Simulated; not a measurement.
Wanted: the native input for a run.

```yaml
Task: single point
Functional: r2SCAN
Potentials_or_basis: built-in PAW
Cutoff: "500 eV (not typed: the program's choice for these potentials)"
k_mesh: 7 × 7 × 4
Occupations: gaussian, width 0.05 eV
Spin: collinear spin, ferromagnetic start
Starting_moments: "[0.5, 0.5, 0.0, 0.0] μB"
Hubbard_terms: Ta d U = 6 eV
Hubbard_projectors: ortho-atomic (the default)
Double_counting: fll (the default)
```

TaN:

```
CELL_PARAMETERS angstrom
3.04800 0.00000 0.00000
-1.52400 2.63965 0.00000
0.00000 0.00000 4.91800
ATOMIC_POSITIONS crystal
Ta 0.00000 0.00000 0.00000
Ta 0.00000 0.00000 0.50000
N 0.33333 0.66667 0.25000
N 0.66667 0.33333 0.75000
```

One way to write it, as run:

input.yaml

```yaml
crystal:
  lattice:
    - [3.04800184, 0.0, 0.0]
    - [-1.52400092, 2.63964703, 0.0]
    - [0.0, 0.0, 4.91799978]
  atoms:
    - { symbol: Ta, position: [0.0, 0.0, 0.0], spin: 0.5 }
    - { symbol: Ta, position: [0.0, 0.0, 0.5], spin: 0.5 }
    - { symbol: "N", position: [0.3333333333, 0.6666666667, 0.25] }
    - { symbol: "N", position: [0.6666666667, 0.3333333333, 0.75] }
hamiltonian:
  xc: r2scan
  pseudopotentials: { kind: paw }
  hubbard: { sites: [{ species: Ta, l: d, u_eff: 6.0 }] }
magnetization:
  spin_polarized: true
kpoints:
  mp_grid: { grid: [7, 7, 4] }
scf:
  occupations: { method: gaussian, width: 0.05 }
output:
  forces: true
  stress: true
  eigenvalues: true
  write_density: true
  write_potential: true
  elf: true
  volumetric_format: npy
```

Potentials or basis: built-in PAW.

Launch:

```sh
$ dft run input.yaml --threads 2 --pin off --max-ram 5632MiB --backend cpu --events-out ev --progress --plain --runs-dir out
```

Results of the run:

```
Pressure               : 76.9 GPa
Largest force          : 0.510 eV/Å
Band gap on the k mesh : none (metal or under the smearing width)
Net moment             : 1.62 μB per cell
Absolute moment        : 1.80 μB per cell
Site moments           : Ta +0.37; N +0.02 μB
```

Caveat: the magnetic or orbital state may not be the lowest; the pressure on the cell as given is tens of GPa; the PAW data sets come from PBE, with cores solved anew for the run's functional, which leaves a small shift of forces and pressure.

Wall time 2.3 min on 2 threads of Arm Neoverse V2 (shared host), peak memory 0.78 GiB.
